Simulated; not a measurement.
Write the native input for the program that does the following.

- Task: band structure
- Functional: PBE
- Potentials or basis: built-in PAW
- Cutoff: 420 eV (not typed: the program's choice for these potentials)
- k mesh: 10 × 10 × 10
- Occupations: fermi-dirac, width 0.05 eV
- Spin: no spin polarisation
- Path: [["G", "X", "W", "K", "G", "L", "U", "W", "L", "K"], ["U", "X"]]
- Points for each segment of the path: 14

The system is SiC (Moissanite 3C).

```
Si C
1.0
     0.00000    2.17900    2.17900
     2.17900    0.00000    2.17900
     2.17900    2.17900    0.00000
Si C
1 1
Cartesian
  0.0000 0.0000 0.0000
  3.2685 3.2685 3.2685
```

One way to write it, as run:

input.yaml

```yaml
crystal:
  lattice:
    - [0.0, 2.179, 2.179]
    - [2.179, 0.0, 2.179]
    - [2.179, 2.179, 0.0]
  atoms:
    - { symbol: Si, position: [0.0, 0.0, 0.0] }
    - { symbol: C, position: [0.75, 0.75, 0.75] }
hamiltonian:
  xc: pbe
  pseudopotentials: { kind: paw, core: small }
kpoints:
  mp_grid: { grid: [10, 10, 10] }
  band_path:
    path:
      - [[0.0, 0.0, 0.0], [0.5, 0.0, 0.5], [0.5, 0.25, 0.75], [0.375, 0.375, 0.75], [0.0, 0.0, 0.0], [0.5, 0.5, 0.5], [0.625, 0.25, 0.625], [0.5, 0.25, 0.75], [0.5, 0.5, 0.5], [0.375, 0.375, 0.75]]
      - [[0.625, 0.25, 0.625], [0.5, 0.0, 0.5]]
    npoints: 14
scf:
  occupations: { method: fermi_dirac, width: 0.05 }
  n_extra_bands: 6
output:
  forces: true
  stress: true
  eigenvalues: true
  fatbands: true
```

Potentials or basis: built-in PAW.

Run with:

```console
$ dft run input.yaml --threads 2 --pin off --max-ram 5120MiB --backend cpu --events-out ev --progress --plain --runs-dir out
```

Results of the run:

The pressure is 3.3 GPa. The band gap on the k mesh is 1.36 eV, indirect (least direct gap 4.55 eV). The band gap along the path is 1.36 eV, indirect (least direct gap 4.55 eV).

It took 1.4 s on 2 threads of AMD EPYC 7B13 (Zen 3) (shared host), peak memory 0.34 GiB.
